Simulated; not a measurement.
# Several inputs for KAs4ClO6

Cell: a COD entry.

Space group P6/mmm (No. 191); a = 5.2255, c = 8.8479 Å, γ = 120.00°.

```csv
site,Wyckoff,site symmetry,x,y,z
K,1a,6/mmm,0.0000,0.0000,0.0000
As,4h,3m.,0.3333,0.6667,0.2953
Cl,1b,6/mmm,0.0000,0.0000,0.5000
O,6i,2mm,0.5000,0.5000,0.1861
```

One atom of each set is listed.

Reference run. Computed with an electronic-structure code: DFT, PBE, plane waves and PAW, scalar-relativistic, 420 eV cutoff, Γ-centred 5×5×3 k-points, Fermi–Dirac smearing 0.02 eV.

It gives V_zz (10²¹ V/m²) As -24.3 (η 0.00), O 9.78 (η 0.81), K 1.10 (η 0.00), among others. Each of these runs changes the input as listed (caps on SCF iterations aside):

A. scf.mixing.algorithm: not typed → broyden; scf.mixing.beta: not typed → 0.7
B. basis.ecutwfc: not typed → 14.7 Ry; scf.lower_state_search: not typed → light

Problem. How does each run end, and how far do the gradients move?

Solution. 

| run | As V_zz (η) | O V_zz (η) | K V_zz (η) | largest change of a gradient tensor, all atoms | note |
| --- | --- | --- | --- | --- | --- |
| A | -24.3 (0.00) | 9.78 (0.81) | 1.10 (0.00) | 0.00 | converged |
| B | -22.8 (0.00) | 8.15 (0.84) | 0.95 (0.00) | 1.63 | converged; cutoff below the recommended one |

Run B moves them most, on O (V_zz from 9.78 to 8.15).

In run B the shift comes from basis.ecutwfc: the other keys steer the path to self-consistency or leave the density as it is.

On the reference run: The calculated pressure of 6 GPa (PBE) comes partly from the unrelaxed atoms: it is 3.4 GPa once they are relaxed in the same cell. The largest force is 1.3 eV/Å, so the atoms aren't at the calculated equilibrium and relaxing them would move these values.

Cost: 4 timed runs behind this (inputs of 12 atoms) took 4.4 to 21 s of wall time each, on one thread of Intel Xeon 6975P-C (Granite Rapids). Launch command: `dft run input.yaml --threads 1 --pin off --max-ram 2560MiB --backend cpu --events-out ev --progress --plain --runs-dir out`. The hosts were shared with other jobs. The program was a development build.
